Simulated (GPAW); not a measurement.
**Moving the Hubbard U on Fe d in SrFeO3**

```cif
data_structure
_symmetry_space_group_name_H-M 'Pm-3m'
_symmetry_Int_Tables_number 221
_cell_length_a 3.8288
_cell_length_b 3.8288
_cell_length_c 3.8288
_cell_angle_alpha 90.000
_cell_angle_beta 90.000
_cell_angle_gamma 90.000
_cell_volume 56.13
loop_
_atom_site_label
_atom_site_type_symbol
_atom_site_symmetry_multiplicity
_atom_site_Wyckoff_symbol
_atom_site_fract_x
_atom_site_fract_y
_atom_site_fract_z
_atom_site_occupancy
Sr1 Sr 1 a 0.00000 0.00000 0.00000 1
Fe1 Fe 1 b 0.50000 0.50000 0.50000 1
O1 O 3 c 0.50000 0.50000 0.00000 1
```

The cell is a database's computed one, not the measured one.

Kept alike: task single point; functional PBEsol; k mesh 5 × 5 × 5; occupations fermi-dirac, width 0.05 eV; collinear spin, ferromagnetic start. Program: GPAW, PAW data sets generated for this functional, cutoff 800 eV. The mesh is that of the run's cell of 5 atoms. No spin-orbit coupling.

| Hubbard U on Fe d, U (eV) | pressure (GPa) | largest site moment (μB) |
| --- | --- | --- |
| 0 | -4.75 | 2.60 |
| 2 | 0.38 | 3.35 |
| 3 | 2.48 | 3.60 |
| 4 | 3.95 | 3.75 |
| 5 | 5.69 | 3.88 |
| 6 | 7.23 | 3.99 |
| 8 | 10.16 | 4.18 |

Pressure is positive in compression; the values hold the error of the finite cutoff, so their zero can differ a little from the energy's minimum. For a metal such a mesh leaves the last digits unconverged. How U acts hangs on the program's projectors. The runs hold the magnetic state that their start led to, which needn't be the lowest. Site moments count inside each atom's sphere or projector.

Problem. What does the Hubbard U on Fe d change here?

Solution. The pressure rises from -4.75 to 10.16 GPa between 0 and 8 eV. U localises the shell and weakens its bonds, so the cell pushes outwards. The largest site moment rises from 2.60 to 4.18 μB between 0 and 8 eV. U favours whole occupations of the shell, which as a rule raises the local moment.

Wall-clock times with 5 atoms in the input: PBEsol single point, 39 s; PBEsol+U single point (6 runs), 38 to 42 s each. They ran on one thread of Arm Neoverse V2. Each time covers all that its run computed. The hosts were shared with other jobs, which can slow a run.
